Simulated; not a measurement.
# CuO (P-1): a series of runs

One crystal, CuO, is run at these levels: r2SCAN0 form with a typed share of exact exchange, r2SCAN0; tasks: single point.

All numbers are computed with an electronic-structure code; they aren't measurements. Logs are shortened: lines on timing, memory, paths and dates and some standing lists are left out, and cuts for length are marked.

## (1) The crystal as given

The typed cell holds 4 atoms: a = 2.880 Å, b = 2.880 Å, c = 5.176 Å, α = 89.81°, β = 89.81°, γ = 89.22°.

The cell comes from a database or a generator and needn't be the stable form of this composition.

## (2) Single point, r2SCAN0 form with a typed share of exact exchange

input.yaml

```yaml
crystal:
  lattice:
    - [2.8795009639, 0.0, 0.0]
    - [0.039072758, 2.8792794796, 0.0]
    - [0.0174953863, 0.0172449008, 5.1763391994]
  atoms:
    - { symbol: Cu, position: [0.0, 0.5, 0.0] }
    - { symbol: Cu, position: [0.5, 0.0, 0.5] }
    - { symbol: O, position: [0.99842397, 0.00167178, 0.7498871] }
    - { symbol: O, position: [0.00157603, 0.99832822, 0.2501129] }
hamiltonian:
  xc: { exchange: r2scan, correlation: r2scan, exx: { coeff: 0.15 } }
  pseudopotentials: { kind: paw }
kpoints:
  mp_grid: { grid: [5, 5, 3] }
scf:
  occupations: { method: fermi_dirac, width: 0.05 }
output:
  forces: true
  stress: true
  eigenvalues: true
  write_density: true
  write_potential: true
  elf: true
  volumetric_format: npy
```

Potentials or basis: built-in PAW.

The run is started by

```bash
$ dft run input.yaml --threads 2 --pin off --max-ram 5632MiB --backend cpu --events-out ev --progress --plain --runs-dir out
```

Log:

```text
Warning: output.stress: scf.convergence.dr2_threshold = 1e-7 eV (the SCF's general default) is looser than the 4e-10 eV advised for a printed stress (1e-10 eV for each atom of the cell: 4). What an SCF threshold leaves in a stress goes as its square root, and in the free energy as the threshold itself, and one threshold admits the most on a small cell: of the crystals measured, under no hybrid functional and no lock of the moments, on runs that ended without the residual-converged pass, on stresses that held no estimate of that error, the worst erred by over 100 MPa in a component at 1e-7 eV an atom and by under 5 at 1e-10. Set scf.convergence.dr2_threshold to 4e-10 eV or tighter. The threshold is an SCF's pass mark: one that does not reach it within its budget of iterations ends unconverged, or closes short of it on a stop that the run arms, and scf.convergence.dr2_threshold's page says what that costs each kind of run
Warning: output.stress: scf.exx.energy_threshold = 1e-6 eV is looser than the 4e-8 eV advised for a stress under a hybrid functional (1e-8 eV for each atom of the cell: 4). Every SCF of the exchange loop can meet its threshold on dr2 while the loop round them stops early: no threshold on dr2 bounds what that leaves in the stress. Set scf.exx.energy_threshold to 4e-8 eV or tighter. The threshold is the loop's pass mark: a loop that does not reach it within its budget of cycles ends unconverged, and scf.exx.energy_threshold's page has the law
Warning: RAYON_NUM_THREADS=2 ignored (pool sized by the plan → 2); use --threads N
Engine: dft, aarch64-unknown-linux-gnu
Pseudopotentials: kind: paw
Pseudopotential: Cu, paw, valence charge 19, recommended cutoff 500 eV (meta_gga), Cu.paw
Pseudopotential: O, paw, valence charge 6, recommended cutoff 500 eV (meta_gga), O.paw
Functional definition: unnamed
  parameter a_1 = 0.15
  exchange = (1 - a_1)*r2scan_x + a_1*exact_x
  correlation = r2scan_c
Crystal: 4 atoms, lattice volume = 42.916 Å³
Basis set: ecut = 500 eV, 1087 PW (Γ), exchange–correlation on 96×96×160 points (64 copies of the dense FFT grid, shifted against one another)
Bands: 30, of which v1, the nominal top of the filled ones, is band 25 counted from 1 (24 counted from 0)
Symmetry: 2 space group operations
Space group: P-1 (ITA 2), of the structure as read, at distance tolerance 3.5e-5 Å
k-points: 38 of 75
Non-local potential: Cu, projectors of the file, l = 0: 3, l = 1: 2, l = 2: 3, l = 3: 1
Non-local potential: O, projectors of the file, l = 0: 2, l = 1: 2, l = 2: 1
PAW form: soft (Blöchl's): semilocal exchange-correlation on the pseudo side does not see the compensation charge
PAW frozen core: Cu, regenerated for the run's functional, and the local potential with it (the file was generated under x = pbe(κ = 0.804, μ = 0.2195149727645171), c = pbe(β = 0.06672455060314922))
PAW frozen core: O, regenerated for the run's functional, and the local potential with it (the file was generated under x = pbe(κ = 0.804, μ = 0.2195149727645171), c = pbe(β = 0.06672455060314922))
PAW one-centre angular grid: Cu, 590 points (default); XC on 160 Gauss nodes
PAW one-centre angular grid: O, 302 points (default); XC on 160 Gauss nodes
Initial density: superposition of atomic densities (neutral atoms: chi_scale 0, normalization atom), corrected by the library's trained network
Initial wavefunctions: pseudopotential atomic-orbital guess
Functional: x = r2scan, c = r2scan; τ floored in thin density (d = 2e-4 eV/Å³), warm-up for x = 0.85 r2scan + 0.15 exact, c = r2scan; τ floored in thin density (d = 2e-4 eV/Å³)
SCF iter   1: F=—  HF=-14397.296469 eV  |F-HF|=—  |Δ(HF+E_count)|=         —  Δρ=2.49e-2  dr2=1.39e-1  dr2_τ=7.90e-2  ethr=1.77e-3  ⟨swp⟩=9.8  Hψ=5108  notcnv=0
preconditioner: auto → none  [insulator: Δε(μ)=0.238 eV  Ē_g=12.104 eV  σ=0.050 eV  W_gap=0.79  n_scr=16 (ndim 8)  ℏωp=33.1 eV  f_vac=0.039  D(μ)=1.69/eV (n_scr^D=16)]
SCF iter   2: F=—  HF=-14397.349824 eV  |F-HF|=—  |Δ(HF+E_count)|=   5.34e-2  Δρ=2.49e-2  dr2=1.83e-1  dr2_τ=3.55e-3  ethr=2.78e-4  ⟨swp⟩=4.7  Hψ=3678  notcnv=0  defer=6
iter 3 solved again at ethr=1.39e-5 eV; its pass at ethr=2.78e-4 eV (dr2=6.97e-3 eV) is discarded
SCF iter   3: F=—  HF=-14397.304914 eV  |F-HF|=—  |Δ(HF+E_count)|=   4.49e-2  Δρ=6.20e-3  dr2=6.96e-3  dr2_τ=1.07e-3  ethr=1.39e-5  ⟨swp⟩=2.6  Hψ=4955  notcnv=0
SCF iter   4: F=—  HF=-14397.305925 eV  |F-HF|=—  |Δ(HF+E_count)|=   1.01e-3  Δρ=6.20e-3  dr2=1.34e-2  dr2_τ=1.33e-4  ethr=1.39e-5  ⟨swp⟩=2.1  Hψ=2146  notcnv=0  defer=7
SCF iter   5: F=—  HF=-14397.308181 eV  |F-HF|=—  |Δ(HF+E_count)|=   2.26e-3  Δρ=1.11e-2  dr2=4.60e-2  dr2_τ=2.06e-4  ethr=1.39e-5  ⟨swp⟩=3.3  Hψ=2672  notcnv=0  defer=13  recentre
SCF iter   6: F=—  HF=-14397.305121 eV  |F-HF|=—  |Δ(HF+E_count)|=   3.06e-3  Δρ=1.88e-4  dr2=1.15e-5  dr2_τ=8.55e-7  ethr=1.39e-5  ⟨swp⟩=3.4  Hψ=2359  notcnv=0  defer=1
SCF iter   7: F=—  HF=-14397.305158 eV  |F-HF|=—  |Δ(HF+E_count)|=   3.76e-5  Δρ=1.40e-4  dr2=4.57e-6  dr2_τ=2.88e-7  ethr=2.31e-8  ⟨swp⟩=4.5  Hψ=3648  notcnv=0
SCF iter   8: F=—  HF=-14397.305159 eV  |F-HF|=—  |Δ(HF+E_count)|=   5.75e-7  Δρ=1.54e-4  dr2=8.38e-6  dr2_τ=8.48e-8  ethr=9.13e-9  ⟨swp⟩=3.0  Hψ=2226  notcnv=0
[... 51 lines left out ...]
SCF iter   4: F=—  HF=-14393.523971 eV  |F-HF|=—  |Δ(HF+E_count)|=   1.06e-3  Δρ=8.67e-5  dr2=3.74e-6  dr2_τ=2.71e-8  ethr=7.86e-10  ⟨swp⟩=4.2  Hψ=4037  notcnv=0
SCF iter   5: F=—  HF=-14393.523971 eV  |F-HF|=—  |Δ(HF+E_count)|=   4.14e-7  Δρ=1.93e-5  dr2=8.99e-7  dr2_τ=8.30e-9  ethr=7.86e-10  ⟨swp⟩=3.0  Hψ=2665  notcnv=0
SCF iter   6: F=—  HF=-14393.523975 eV  |F-HF|=—  |Δ(HF+E_count)|=   4.12e-6  Δρ=2.65e-5  dr2=3.89e-7  dr2_τ=4.26e-9  ethr=1.87e-10  ⟨swp⟩=4.3  Hψ=3408  notcnv=0  defer=5
SCF iter   7: F=—  HF=-14393.523975 eV  |F-HF|=—  |Δ(HF+E_count)|=   4.30e-8  Δρ=6.10e-6  dr2=2.06e-7  dr2_τ=4.80e-10  ethr=1.87e-10  ⟨swp⟩=2.9  Hψ=2185  notcnv=0
Mixer restart at iter 7: flushing history
SCF iter   8: F=—  HF=-14393.523976 eV  |F-HF|=—  |Δ(HF+E_count)|=   8.49e-7  Δρ=2.50e-5  dr2=1.97e-7  dr2_τ=3.41e-9  ethr=8.92e-12  ⟨swp⟩=4.4  Hψ=3923  notcnv=0  defer=7
SCF iter   9: F=—  HF=-14393.523976 eV  |F-HF|=—  |Δ(HF+E_count)|=   2.90e-7  Δρ=8.37e-5  dr2=3.00e-6  dr2_τ=1.11e-8  ethr=8.92e-12  ⟨swp⟩=4.9  Hψ=4179  notcnv=0  defer=1  recentre
SCF iter  10: F=—  HF=-14393.523976 eV  |F-HF|=—  |Δ(HF+E_count)|=   1.81e-7  Δρ=2.98e-5  dr2=3.35e-7  dr2_τ=1.82e-9  ethr=8.92e-12  ⟨swp⟩=4.8  Hψ=4172  notcnv=0
SCF iter  11: F=—  HF=-14393.523976 eV  |F-HF|=—  |Δ(HF+E_count)|=   5.96e-8  Δρ=1.11e-5  dr2=6.76e-8  dr2_τ=1.56e-9  ethr=8.92e-12  ⟨swp⟩=4.3  Hψ=3719  notcnv=0  defer=9
SCF iter  12: F=—  HF=-14393.523976 eV  |F-HF|=—  |Δ(HF+E_count)|=   3.23e-8  Δρ=7.36e-6  dr2=3.04e-8  dr2_τ=5.06e-10  ethr=8.92e-12  ⟨swp⟩=4.3  Hψ=3518  notcnv=0  defer=6
SCF iter  13: F=—  HF=-14393.523976 eV  |F-HF|=—  |Δ(HF+E_count)|=   5.17e-8  Δρ=3.18e-6  dr2=1.02e-8  dr2_τ=1.62e-10  ethr=8.92e-12  ⟨swp⟩=4.3  Hψ=3366  notcnv=0  defer=8
SCF iter  14: F=—  HF=-14393.523976 eV  |F-HF|=—  |Δ(HF+E_count)|=   2.08e-8  Δρ=4.50e-6  dr2=1.16e-8  dr2_τ=8.24e-11  ethr=6.38e-12  ⟨swp⟩=4.0  Hψ=2716  notcnv=0  defer=10
SCF iter  15: F=—  HF=-14393.523976 eV  |F-HF|=—  |Δ(HF+E_count)|=   1.33e-8  Δρ=2.45e-6  dr2=3.82e-9  dr2_τ=3.25e-11  ethr=6.38e-12  ⟨swp⟩=3.3  Hψ=2296  notcnv=0  defer=12
SCF iter  16: F=-14393.523976 eV  HF=-14393.523976 eV  |F-HF|=3.67e-10  |Δ(HF+E_count)|=   1.97e-9  Δρ=1.06e-6  dr2=3.22e-10  dr2_τ=3.98e-12  ethr=5.84e-12  ⟨swp⟩=3.3  Hψ=2325  notcnv=0  defer=11
SCF 3 converged in 16 iterations: F = -14393.523976 eV  dr2 = 3.22e-10
  Residual-converged pass: ⟨swp⟩=3.6  Hψ=3080  notcnv=0  max |occ|·‖R‖ = 2.7e-7 eV (tolerance 2.7e-7 eV)  dr2=3.39e-10  dr2_τ=4.31e-12  dr2_onsite=1.53e-10  max |Δocc| = 1.8e-12
hybrid outer 2: dexx = +2.012e-5 eV, tail = 2.85e-8 eV, Δε = 1.72e-2 eV (about 1.13e-3 eV left of the loop's levels), ΔF = 2.16e-3 eV/Å (tail 4.34e-4)
hybrid SCF converged: 2 outer / 44 inner (+13 warm-up), last move |dexx| = 2.01e-5 eV, tail = 2.85e-8 eV
Stability not checked: this state was not tested for a lower state beside it, because the functional holds exact exchange (a hybrid, or Hartree-Fock), whose exchange loop this test does not read (fock_operator; see scf.lower_state_search)
Free energy (F): -14393.523976 eV
Frozen-core exchange: fock
Harris-Foulkes:  -14393.523976 eV  (|F-HF|=3.67e-10)
Internal energy: -14393.518238 eV  (E = F + TS)
E sigma→0 (E₀):  -14393.521107 eV
Entropy (-TS):   -0.005738 eV (-1.435 meV/atom)
Fermi energy:    11.210514 eV
--- Per-component energies (eV) ---
  E_band       = -1056.942265
  E_kinetic    = 944.881556
  E_local      = -10065.093559  (includes V_loc(G=0)·N_el)
  E_nonlocal   = 892.704365
  E_hartree    = 4376.081911
  E_xc         = -269.105801
  E_vxc        = -390.071868  (∫ρ·V_xc dr)
  E_exx        = -165.576642  (= α·E_x^exact, valence–valence)
  E_paw        = -3550.860650  (= ΣΔE_a)
  E_vpaw       = -884.894606  (= ΣTr[D̂ρ^β])
  E_aug_tail   = 0.002319  (compensation charges beyond the density's cutoff)
  E_vtau       = 24.518413  (kinetic-family band-sum trace: ∫τ·v_τ [+ j·A + Jᵃ·Aᵃ] dr)
  E_ewald      = -6555.698196
  E_core_change = -0.853540  (= ΣΔE_core)
  E_smearing   = -0.005738  (= −TS)
  E_closure    = -0.000001  (closes the sum)
  Σ components = -14393.523976   (vs F -14393.523976, Δ=-1.82e-12)
--- Forces (eV/Å), atoms counted from 1 ---
  atom   1  Cu     0.00000000     0.00000000     0.00000000
  atom   2  Cu     0.00000000     0.00000000     0.00000000
  atom   3  O      0.00917103     0.02495413    -0.03998708
  atom   4  O     -0.00917103    -0.02495413     0.03998708
  max |Σ_I F_I| component: 0.00e0 eV/Å
--- Stress (GPa, compression-positive) ---
       -1.540660      -0.049970       0.090304
       -0.049971      -1.435906       0.186479
        0.090305       0.186479      -4.208367
  P = ⅓ Tr σ = -2.3950 GPa (-23.950 kbar)
--- Band table (eV; the first three rows and the last of 38) ---
  k-point 0: bands = ["-108.9178", "-108.8773", "-64.1843", "-64.1572", "-64.1415", "-64.1100", "-63.8314", "-63.8025", "-11.6291", "-10.3070", "1.4175", "4.3595", "4.3908", "5.8604", "6.2651", "6.4036", "6.6467", "6.6564", "7.1542", "7.2171", "7.2405", "7.2481", "7.4808", "7.5996", "11.9583", "12.0044", "13.3834", "18.3145", "19.7692", "26.0032"]
  k-point 1: bands = ["-108.9177", "-108.8773", "-64.1842", "-64.1570", "-64.1414", "-64.1103", "-63.8313", "-63.8024", "-11.3405", "-10.6865", "2.4750", "4.4395", "4.4645", "4.8222", "5.9973", "6.0100", "6.1781", "6.2801", "7.1719", "7.2258", "7.2678", "7.4127", "8.1110", "8.1323", "11.5157", "11.5461", "14.6007", "16.5660", "22.3230", "25.8664"]
  k-point 2: bands = ["-108.9175", "-108.8770", "-64.1840", "-64.1568", "-64.1471", "-64.1089", "-63.8361", "-63.8022", "-11.4139", "-10.2378", "1.7951", "4.1421", "4.4944", "4.5755", "6.1479", "6.1838", "6.5595", "6.6739", "7.0433", "7.0675", "7.2069", "7.6809", "7.8074", "7.8143", "11.3913", "11.9065", "14.6088", "18.5411", "19.7335", "23.8324"]
  k-point 37: bands = ["-108.9166", "-108.8763", "-64.1983", "-64.1536", "-64.1460", "-64.1082", "-63.8352", "-63.8144", "-10.6778", "-10.2593", "3.1992", "3.2185", "3.9144", "4.2308", "5.1777", "5.6334", "6.7164", "6.8672", "6.9392", "7.2095", "7.3010", "7.5869", "7.7883", "8.2445", "10.2018", "11.3999", "16.4395", "17.5405", "21.8249", "23.0632"]
```

Run time: 90 s. Hardware: 2 threads of Arm Neoverse V1, shared host; peak memory 1.5 GiB.

What came out:

| Quantity | Value |
| --- | --- |
| Free energy | -14393.5240 eV |
| Pressure | -2.4 GPa |
| Largest force | 0.048 eV/Å |
| Band gap on the k mesh | none (metal or under the smearing width) |

Forces in eV/Å, atoms in the order of the input:
```
Cu   0.000  0.000  0.000
Cu   0.000  0.000  0.000
O    0.009  0.025 -0.040
O   -0.009 -0.025  0.040
```

Stress tensor (GPa, compression positive):
```
-1.54 -0.05  0.09
-0.05 -1.44  0.19
 0.09  0.19 -4.21
```

Caveat: the k mesh is coarse (spacing up to 0.44 Å⁻¹), so the values aren't converged, least of all with exact exchange; the run has no spin polarisation; the PAW data sets come from PBE, with cores solved anew for the run's functional, which leaves a small shift of forces and pressure; the thresholds are loose for stress.

## (3) Single point, r2SCAN0

Changes to input.yaml since step 2:

```diff
@@ -11,3 +11,3 @@
 hamiltonian:
-  xc: { exchange: r2scan, correlation: r2scan, exx: { coeff: 0.15 } }
+  xc: { exchange: r2scan, correlation: r2scan, exx: { coeff: 0.25 } }
   pseudopotentials: { kind: paw }
```

Potentials or basis: built-in PAW.

The run is started by

```bash
$ dft run input.yaml --threads 2 --pin off --max-ram 5632MiB --backend cpu --events-out ev --progress --plain --runs-dir out
```

It took 2 min on 2 threads of Arm Neoverse V1, shared host; peak memory 1.5 GiB.

Results (log left out):

```
Free energy            : -14391.0817 eV
Pressure               : -3.2 GPa
Largest force          : 0.032 eV/Å
Band gap on the k mesh : none (metal or under the smearing width)
```

Forces in eV/Å, atoms in the order of the input:
```
Cu   0.000  0.000  0.000
Cu   0.000  0.000  0.000
O    0.005 -0.007  0.031
O   -0.005  0.007 -0.031
```

Stress tensor (GPa, compression positive):
```
-1.71 -0.06 -0.02
-0.06 -2.61 -0.01
-0.02 -0.01 -5.34
```

Levels at points of the mesh, in eV from the Fermi level:
```
           k point  band 21  band 22  band 23  band 24  band 25  band 26  band 27  band 28  band 29  band 30
(0.00, 0.00, 0.00)    -4.76    -4.72    -4.35    -4.06     0.99     1.05     2.62     7.59     9.23    15.35
```

Caveat: the k mesh is coarse (spacing up to 0.44 Å⁻¹), so the values aren't converged, least of all with exact exchange; the run has no spin polarisation; the PAW data sets come from PBE, with cores solved anew for the run's functional, which leaves a small shift of forces and pressure; the thresholds are loose for stress.

(Continued in part 2 of 2.)
